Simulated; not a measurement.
Calculated with an electronic-structure code: BeF$_{2}$, single run

The command:

```bash
dft run input.yaml --threads 1 --pin off --max-ram 2560MiB --backend cpu --events-out ev --progress --plain --runs-dir out
```

The input file (plane waves):

```yaml
crystal:
  lattice:
    - [2.482927, 4.300551, 0.0]
    - [-2.482927, 4.300551, 0.0]
    - [0.0, 0.0, 5.452304]
  atoms:
    - { symbol: Be, position: [0.5, 0.5, 0.0] }
    - { symbol: Be, position: [0.5, 0.0, 0.33333] }
    - { symbol: Be, position: [0.0, 0.5, 0.66667] }
    - { symbol: F, position: [0.211, 0.211, 0.5] }
    - { symbol: F, position: [0.789, 0.422, 0.83333] }
    - { symbol: F, position: [0.578, 0.211, 0.16667] }
    - { symbol: F, position: [0.789, 0.789, 0.5] }
    - { symbol: F, position: [0.211, 0.578, 0.83333] }
    - { symbol: F, position: [0.422, 0.789, 0.16667] }
  symmetry: { tolerance: 0.0003 }
kpoints:
  mp_grid: { grid: [4, 4, 4], shift: [0, 0, 0] }
magnetization:
  spin_polarized: false
scf:
  occupations: { method: fermi_dirac }
  max_iter: 60
hamiltonian:
  pseudopotentials: { kind: paw }
  xc: pbe
basis:
  ecutwfc: 30
output:
  forces: true
  stress: true
  eigenvalues: true
```

Origin of the cell: a database entry, scaled a little.

The smearing width isn't typed, so it takes its default of 0.1 eV.

Output (shortened):

```
SCF iter   1: F=—  HF=-4393.305253 eV  Δρ=1.11e0  dr2=1.33e3
SCF iter   2: F=—  HF=-3429.248624 eV  Δρ=1.41e-1  dr2=3.88e1  defer=6
SCF iter   3: F=—  HF=-3410.157715 eV  Δρ=1.83e-2  dr2=8.07e-1  defer=6
SCF iter   4: F=—  HF=-3409.839570 eV  Δρ=1.76e-3  dr2=9.73e-3  defer=7
SCF iter   5: F=—  HF=-3409.836253 eV  Δρ=4.33e-4  dr2=4.52e-4
SCF iter   6: F=—  HF=-3409.836198 eV  Δρ=6.03e-5  dr2=8.25e-6
SCF iter   7: F=—  HF=-3409.843600 eV  Δρ=8.82e-5  dr2=2.90e-5
SCF iter   8: F=—  HF=-3409.843591 eV  Δρ=3.57e-5  dr2=4.77e-6
SCF iter   9: F=-3409.843589 eV  HF=-3409.843589 eV  Δρ=1.66e-6  dr2=1.01e-8
SCF 1 converged in 9 iterations: F = -3409.843589 eV  dr2 = 1.01e-8
SCF converged after 9 iterations
Free energy (F): -3409.843589 eV
Harris-Foulkes:  -3409.843589 eV  (|F-HF|=7.00e-9)
Internal energy: -3409.796612 eV  (E = F + TS)
E sigma→0 (E₀):  -3409.820101 eV
Entropy (-TS):   -0.046977 eV (-5.220 meV/atom)
[… 21 lines left out …]
  atom   5  F     20.727679   -11.967131     0.000000
  atom   6  F     20.727679    11.967131     0.000000
  atom   7  F     -0.000000    23.934262    -0.000000
  atom   8  F    -20.727679    11.967131     0.000000
  atom   9  F    -20.727679   -11.967131     0.000000
  max |Σ_I F_I| component: 7.11e-15 eV/Å
--- Stress (GPa, compression-positive) ---
     -614.766507       0.000000      -0.000000
        0.000000    -614.766507       0.000000
        0.000000       0.000000    -614.393065
  P = ⅓ Tr σ = -614.6420 GPa (-6146.420 kbar)
```

Task: What went wrong?

Result: It holds a cutoff far too low: `basis.ecutwfc` typed as 30. The run converged. Its numbers aren't properties of the system.

The run took 0.54 s on 1 thread of Arm Neoverse V1, with other jobs on the host, peak memory 0.22 GiB, from the program's own first density.
